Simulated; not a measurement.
# Nb3Au (Pm-3n): equation of state

How stiff is Nb3Au in PBEsol, and what volume does it want? The cell is scaled to several volumes.

Program: an electronic-structure code. These are calculated values, not measurements. Logs are shortened: lines on timing, memory, paths and dates and some standing lists are left out, and cuts for length are marked.

## (1) The structure

It takes space group Pm-3n (No. 223, cubic). The conventional cell has a = 5.215 Å, b = 5.215 Å, c = 5.215 Å, α = 90.00°, β = 90.00°, γ = 90.00°. Au (site symmetry m-3) is surrounded by 12 Nb at 2.92 Å. Nb (site symmetry -4m2) is surrounded by 2 Nb at 2.61 Å and 4 Au at 2.92 Å.

## (2) Single point, PBEsol, 16.66 Å³/atom (volume scaled by 0.94)

input.yaml

```yaml
crystal:
  lattice:
    - [5.108541557, 0.0, 0.0]
    - [0.0, 5.108541557, 0.0]
    - [0.0, 0.0, 5.108541557]
  atoms:
    - { symbol: Au, position: [0.5, 0.5, 0.5] }
    - { symbol: Au, position: [0.0, 0.0, 0.0] }
    - { symbol: Nb, position: [0.0, 0.5, 0.25] }
    - { symbol: Nb, position: [0.0, 0.5, 0.75] }
    - { symbol: Nb, position: [0.5, 0.25, 0.0] }
    - { symbol: Nb, position: [0.75, 0.0, 0.5] }
    - { symbol: Nb, position: [0.5, 0.75, 0.0] }
    - { symbol: Nb, position: [0.25, 0.0, 0.5] }
hamiltonian:
  xc: pbesol
  pseudopotentials: { kind: paw }
kpoints:
  mp_grid: { grid: [5, 5, 5] }
scf:
  occupations: { method: fermi_dirac, width: 0.05 }
output:
  forces: true
  stress: true
  eigenvalues: true
```

Potentials or basis: built-in PAW.

The run is started by

```sh
> dft run input.yaml --threads 4 --pin off --max-ram 11264MiB --backend cpu --events-out ev --progress --plain --runs-dir out
```

Log:

```text
Warning: RAYON_NUM_THREADS=4 ignored (pool sized by the plan → 4); use --threads N
Engine: dft, aarch64-unknown-linux-gnu
Pseudopotentials: kind: paw
Pseudopotential: Au, paw, valence charge 19, recommended cutoff 420 eV (normal), Au.paw
Pseudopotential: Nb, paw, valence charge 13, recommended cutoff 420 eV (normal), Nb.paw
Functional definition: PBEsol
  exchange = pbesol_x
  correlation = pbesol_c
Crystal: 8 atoms, lattice volume = 133.319 Å³
Basis set: ecut = 420 eV, 2553 PW (Γ), exchange–correlation on 72×72×72 points (8 copies of the dense FFT grid, shifted against one another)
Bands: 70, of which v1, the nominal top of the filled ones, is band 58 counted from 1 (57 counted from 0)
Symmetry: 48 space group operations
Space group: Pm-3n (ITA 223), of the structure as read, at distance tolerance 5.1e-5 Å
k-points: 10 of 125
Non-local potential: Au, projectors of the file, l = 0: 3, l = 1: 2, l = 2: 2, l = 3: 1
Non-local potential: Nb, projectors of the file, l = 0: 3, l = 1: 2, l = 2: 2, l = 3: 1
PAW form: soft (Blöchl's): semilocal exchange-correlation on the pseudo side does not see the compensation charge
PAW frozen core: Au, regenerated for the run's functional, and the local potential with it (the file was generated under x = pbe(κ = 0.804, μ = 0.2195149727645171), c = pbe(β = 0.06672455060314922))
PAW frozen core: Nb, regenerated for the run's functional, and the local potential with it (the file was generated under x = pbe(κ = 0.804, μ = 0.2195149727645171), c = pbe(β = 0.06672455060314922))
PAW one-centre angular grid: Au, 590 points (default); XC on 64 Gauss nodes
PAW one-centre angular grid: Nb, 590 points (default); XC on 64 Gauss nodes
Initial density: superposition of atomic densities (neutral atoms: chi_scale 0, normalization atom), corrected by the library's trained network
Initial wavefunctions: pseudopotential atomic-orbital guess
Functional: x = pbesol(κ = 0.804, μ = 0.12345679012345678), c = pbesol(β = 0.046)
SCF iter   1: F=—  HF=-52987.803027 eV  |F-HF|=—  |Δ(HF+E_count)|=         —  Δρ=7.92e-3  dr2=9.58e-2  ethr=1.77e-3  ⟨swp⟩=5.0  Hψ=2203  notcnv=0  defer=10
preconditioner: auto → Kerker (q_TF=auto, 2.666 Å⁻¹)  [metal: Δε(μ)=0.007 eV  Ē_g=5.525 eV  σ=0.050 eV  W_gap=0.04  n_scr=32 (ndim 8)  ℏωp=23.2 eV  f_vac=0.000  D(μ)=14.33/eV (n_scr^D=178)]
SCF iter   2: F=—  HF=-52987.790901 eV  |F-HF|=—  |Δ(HF+E_count)|=   1.21e-2  Δρ=4.12e-3  dr2=2.68e-2  ethr=8.26e-5  ⟨swp⟩=1.8  Hψ=828  notcnv=0  defer=24
SCF iter   3: F=—  HF=-52987.785412 eV  |F-HF|=—  |Δ(HF+E_count)|=   5.49e-3  Δρ=7.33e-4  dr2=8.87e-4  ethr=2.31e-5  ⟨swp⟩=2.0  Hψ=814  notcnv=0  defer=24
SCF iter   4: F=—  HF=-52987.785211 eV  |F-HF|=—  |Δ(HF+E_count)|=   2.00e-4  Δρ=1.16e-4  dr2=2.10e-5  ethr=7.64e-7  ⟨swp⟩=2.0  Hψ=923  notcnv=0  defer=24
SCF iter   5: F=—  HF=-52987.785203 eV  |F-HF|=—  |Δ(HF+E_count)|=   8.81e-6  Δρ=2.13e-5  dr2=4.71e-7  ethr=1.81e-8  ⟨swp⟩=2.0  Hψ=1248  notcnv=0  defer=24
SCF iter   6: F=-52987.785203 eV  HF=-52987.785203 eV  |F-HF|=4.67e-9  |Δ(HF+E_count)|=   3.17e-8  Δρ=3.28e-6  dr2=1.16e-8  ethr=8.62e-11  ⟨swp⟩=8.8  Hψ=2564  notcnv=0
SCF 1 converged in 6 iterations: F = -52987.785203 eV  dr2 = 1.16e-8
SCF converged after 6 iterations
Free energy (F): -52987.785203 eV
Harris-Foulkes:  -52987.785203 eV  (|F-HF|=4.67e-9)
Internal energy: -52987.670509 eV  (E = F + TS)
E sigma→0 (E₀):  -52987.727856 eV
Entropy (-TS):   -0.114694 eV (-14.337 meV/atom)
Fermi energy:    20.232742 eV
--- Per-component energies (eV) ---
  E_band       = -726.095325
  E_kinetic    = 3592.413985
  E_local      = -7674.953630  (includes V_loc(G=0)·N_el)
  E_nonlocal   = 875.584625
  E_hartree    = 2845.598334
  E_xc         = -1509.492943
  E_vxc        = -1836.851246  (∫ρ·V_xc dr)
  E_paw        = -37233.247705  (= ΣΔE_a)
  E_vpaw       = -1373.482115  (= ΣTr[D̂ρ^β])
  E_aug_tail   = 0.002765  (compensation charges beyond the density's cutoff)
  E_ewald      = -13885.327152
  E_core_change = 1.751212  (= ΣΔE_core)
  E_smearing   = -0.114694  (= −TS)
  E_closure    = -0.000000  (closes the sum)
  Σ components = -52987.785203   (vs F -52987.785203, Δ=0.00e0)
--- Forces (eV/Å), atoms counted from 1 ---
  atom   1  Au     0.00000000    -0.00000000     0.00000000
  atom   2  Au     0.00000000     0.00000000     0.00000000
  atom   3  Nb    -0.00000000    -0.00000000    -0.00000000
  atom   4  Nb     0.00000000    -0.00000000     0.00000000
  atom   5  Nb    -0.00000000    -0.00000000     0.00000000
  atom   6  Nb     0.00000000     0.00000000     0.00000000
  atom   7  Nb     0.00000000    -0.00000000     0.00000000
  atom   8  Nb    -0.00000000    -0.00000000     0.00000000
  max |Σ_I F_I| component: 2.40e-17 eV/Å
--- Stress (GPa, compression-positive) ---
        8.823996      -0.000000       0.000000
       -0.000000       8.823996       0.000000
        0.000000       0.000000       8.823996
  P = ⅓ Tr σ = 8.8240 GPa (88.240 kbar)
--- Band table (eV; the first three rows and the last of 10) ---
  k-point 0: bands = ["-86.5986", "-86.5986", "-37.9412", "-37.9412", "-37.9412", "-37.9402", "-37.9402", "-37.9402", "-34.4902", "-34.3772", "-34.3772", "-34.0633", "-34.0633", "-34.0633", "-11.6585", "-11.6585", "-11.4492", "-10.7995", "-10.7995", "-10.7995", "-10.3151", "-10.3151", "-10.3151", "-10.2712", "-10.2712", "-10.2712", "-10.1542", "-10.1542", "-10.1542", "-9.3093", "-9.3093", "-9.3093", "12.1842", "14.0678", "14.0678", "14.5148", "14.5148", "14.5148", "14.5320", "14.7142", "14.7142", "15.0289", "15.0289", "15.0289", "16.6522", "16.6522", "16.6522", "17.5266", "17.6984", "17.6984", "17.6984", "18.0407", "18.0407", "18.3631", "19.0987", "19.0987", "19.0987", "20.3301", "20.3301", "20.4731", "20.4731", "20.4731", "22.6622", "22.6622", "22.6622", "23.8324", "23.8324", "24.5012", "24.5012", "24.5012"]
  k-point 1: bands = ["-86.5986", "-86.5986", "-37.9415", "-37.9411", "-37.9411", "-37.9407", "-37.9403", "-37.9403", "-34.4730", "-34.3847", "-34.3542", "-34.0972", "-34.0635", "-34.0635", "-11.6500", "-11.5876", "-11.3450", "-10.7953", "-10.7953", "-10.7428", "-10.3616", "-10.3616", "-10.3211", "-10.2999", "-10.2119", "-10.2119", "-10.1699", "-10.1699", "-10.1698", "-9.5505", "-9.3100", "-9.3100", "12.4937", "13.9954", "14.2259", "14.3669", "14.4345", "14.4345", "14.5397", "14.5790", "14.6684", "14.9337", "14.9337", "14.9394", "16.8660", "16.8660", "17.0145", "17.3564", "17.8447", "17.8447", "17.8668", "17.9142", "18.5497", "18.5540", "18.6558", "19.0670", "19.0670", "20.2981", "20.3982", "20.5039", "20.5546", "20.5546", "22.6943", "22.6943", "22.8942", "23.4108", "23.4812", "24.3025", "24.3025", "24.4543"]
  k-point 2: bands = ["-86.5986", "-86.5986", "-37.9419", "-37.9416", "-37.9408", "-37.9408", "-37.9404", "-37.9404", "-34.4379", "-34.4060", "-34.2835", "-34.1835", "-34.0637", "-34.0637", "-11.6268", "-11.5949", "-10.8485", "-10.7896", "-10.7896", "-10.6054", "-10.4500", "-10.3863", "-10.3863", "-10.2600", "-10.2103", "-10.2059", "-10.2059", "-10.1545", "-10.1545", "-10.1524", "-9.3111", "-9.3111", "13.2539", "13.9348", "14.0213", "14.2299", "14.2834", "14.2834", "14.5346", "14.6206", "14.6653", "14.7646", "14.8462", "14.8462", "16.6036", "16.9893", "17.2740", "17.2740", "17.8844", "17.8844", "17.9628", "18.0610", "19.0617", "19.3502", "19.4434", "19.4434", "19.7387", "20.0457", "20.1728", "20.1728", "20.2274", "20.6654", "22.4593", "22.7974", "22.7974", "22.9770", "22.9815", "23.0498", "24.0649", "24.0649"]
  k-point 9: bands = ["-86.5986", "-86.5986", "-37.9422", "-37.9419", "-37.9419", "-37.9411", "-37.9411", "-37.9407", "-34.3097", "-34.2880", "-34.2880", "-34.1903", "-34.1903", "-34.1795", "-10.9178", "-10.9178", "-10.8910", "-10.6943", "-10.6933", "-10.5311", "-10.5311", "-10.3855", "-10.3677", "-10.3051", "-10.3051", "-10.2301", "-10.2301", "-10.2003", "-10.2003", "-10.1041", "-10.0967", "-10.0967", "14.1135", "14.1135", "14.1985", "14.2808", "14.2867", "14.2867", "14.4358", "14.4358", "14.4899", "14.4899", "14.7230", "14.7504", "17.3036", "17.6376", "17.6376", "18.0945", "18.0945", "18.4114", "18.8452", "18.8452", "19.0230", "19.0425", "19.3922", "19.3922", "20.2114", "20.2114", "20.7512", "21.0835", "21.0835", "21.0845", "21.5368", "21.5368", "22.2492", "22.2492", "22.9250", "23.0836", "23.1363", "23.1363"]
```

Run time: 2.9 s. Hardware: 4 threads of Arm Neoverse V1, shared host; peak memory 0.53 GiB.

What came out:

```yaml
Free_energy: -52987.7852 eV
Pressure: 8.8 GPa
Band_gap_on_the_k_mesh: none (metal or under the smearing width)
```

Caveat: the PAW data sets come from PBE, with cores solved anew for the run's functional, which leaves a small shift of forces and pressure.

## (3) Single point, PBEsol, 17.02 Å³/atom (volume scaled by 0.96)

input.yaml, as its differences from that of step 2:

```diff
@@ -2,5 +2,5 @@
   lattice:
-    - [5.108541557, 0.0, 0.0]
-    - [0.0, 5.108541557, 0.0]
-    - [0.0, 0.0, 5.108541557]
+    - [5.1445183871, 0.0, 0.0]
+    - [0.0, 5.1445183871, 0.0]
+    - [0.0, 0.0, 5.1445183871]
   atoms:
```

Potentials or basis: built-in PAW.

The run is started by

```sh
> dft run input.yaml --threads 4 --pin off --max-ram 11264MiB --backend cpu --events-out ev --progress --plain --runs-dir out
```

It took 2.2 s on 4 threads of Arm Neoverse V1, shared host; peak memory 0.54 GiB.

Results (log left out):

| Quantity | Value |
| --- | --- |
| Free energy | -52987.8984 eV |
| Pressure | 4.1 GPa |
| Band gap on the k mesh | none (metal or under the smearing width) |

Caveat: the PAW data sets come from PBE, with cores solved anew for the run's functional, which leaves a small shift of forces and pressure.

## (4) Single point, PBEsol, 17.37 Å³/atom (volume scaled by 0.98)

input.yaml, as its differences from that of step 3:

```diff
@@ -2,5 +2,5 @@
   lattice:
-    - [5.1445183871, 0.0, 0.0]
-    - [0.0, 5.1445183871, 0.0]
-    - [0.0, 0.0, 5.1445183871]
+    - [5.1799989454, 0.0, 0.0]
+    - [0.0, 5.1799989454, 0.0]
+    - [0.0, 0.0, 5.1799989454]
   atoms:
```

The run is started by

```sh
> dft run input.yaml --threads 4 --pin off --max-ram 11264MiB --backend cpu --events-out ev --progress --plain --runs-dir out
```

Wall time 1.9 s (4 threads of Arm Neoverse V1, shared host); peak memory 0.54 GiB.

Results (log left out):

| Property | Result |
| --- | --- |
| Free energy | -52987.9317 eV |
| Pressure | -0.2 GPa |
| Band gap on the k mesh | none (metal or under the smearing width) |

Caveat: the PAW data sets come from PBE, with cores solved anew for the run's functional, which leaves a small shift of forces and pressure.

## (5) Single point, PBEsol, 17.73 Å³/atom

input.yaml, as its differences from that of step 4:

```diff
@@ -2,5 +2,5 @@
   lattice:
-    - [5.1799989454, 0.0, 0.0]
-    - [0.0, 5.1799989454, 0.0]
-    - [0.0, 0.0, 5.1799989454]
+    - [5.215, 0.0, 0.0]
+    - [0.0, 5.215, 0.0]
+    - [0.0, 0.0, 5.215]
   atoms:
@@ -25 +25,5 @@
   eigenvalues: true
+  write_density: true
+  write_potential: true
+  elf: true
+  volumetric_format: npy
```

The run is started by

```sh
> dft run input.yaml --threads 4 --pin off --max-ram 11264MiB --backend cpu --events-out ev --progress --plain --runs-dir out
```

Run time: 2.8 s. Hardware: 4 threads of Arm Neoverse V1, shared host; peak memory 0.54 GiB.

It converged, with:

```yaml
Free_energy: -52987.8935 eV
Pressure: -4.0 GPa
Band_gap_on_the_k_mesh: none (metal or under the smearing width)
```

Caveat: the PAW data sets come from PBE, with cores solved anew for the run's functional, which leaves a small shift of forces and pressure.

## (6) Single point, PBEsol, 18.08 Å³/atom (volume scaled by 1.02)

input.yaml, as its differences from that of step 5:

```diff
@@ -2,5 +2,5 @@
   lattice:
-    - [5.215, 0.0, 0.0]
-    - [0.0, 5.215, 0.0]
-    - [0.0, 0.0, 5.215]
+    - [5.2495374304, 0.0, 0.0]
+    - [0.0, 5.2495374304, 0.0]
+    - [0.0, 0.0, 5.2495374304]
   atoms:
```

Potentials or basis: built-in PAW.

The run is started by

```sh
> dft run input.yaml --threads 4 --pin off --max-ram 11264MiB --backend cpu --events-out ev --progress --plain --runs-dir out
```

It took 3.1 s on 4 threads of Arm Neoverse V1, shared host; peak memory 0.55 GiB.

It converged, with:

```
Free energy            : -52987.7909 eV
Pressure               : -7.5 GPa
Band gap on the k mesh : none (metal or under the smearing width)
```

Caveat: the PAW data sets come from PBE, with cores solved anew for the run's functional, which leaves a small shift of forces and pressure.

## (7) Single point, PBEsol, 18.44 Å³/atom (volume scaled by 1.04)

input.yaml, as its differences from that of step 6:

```diff
@@ -2,5 +2,5 @@
   lattice:
-    - [5.2495374304, 0.0, 0.0]
-    - [0.0, 5.2495374304, 0.0]
-    - [0.0, 0.0, 5.2495374304]
+    - [5.2836262909, 0.0, 0.0]
+    - [0.0, 5.2836262909, 0.0]
+    - [0.0, 0.0, 5.2836262909]
   atoms:
```

The run is started by

```sh
> dft run input.yaml --threads 4 --pin off --max-ram 11264MiB --backend cpu --events-out ev --progress --plain --runs-dir out
```

Wall time 3.4 s (4 threads of Arm Neoverse V1, shared host); peak memory 0.55 GiB.

The run converged. Its results:

* Free energy: -52987.6310 eV
* Pressure: -10.5 GPa
* Band gap on the k mesh: none (metal or under the smearing width)

Caveat: the PAW data sets come from PBE, with cores solved anew for the run's functional, which leaves a small shift of forces and pressure.

(Part 1 of 2 ends here.)
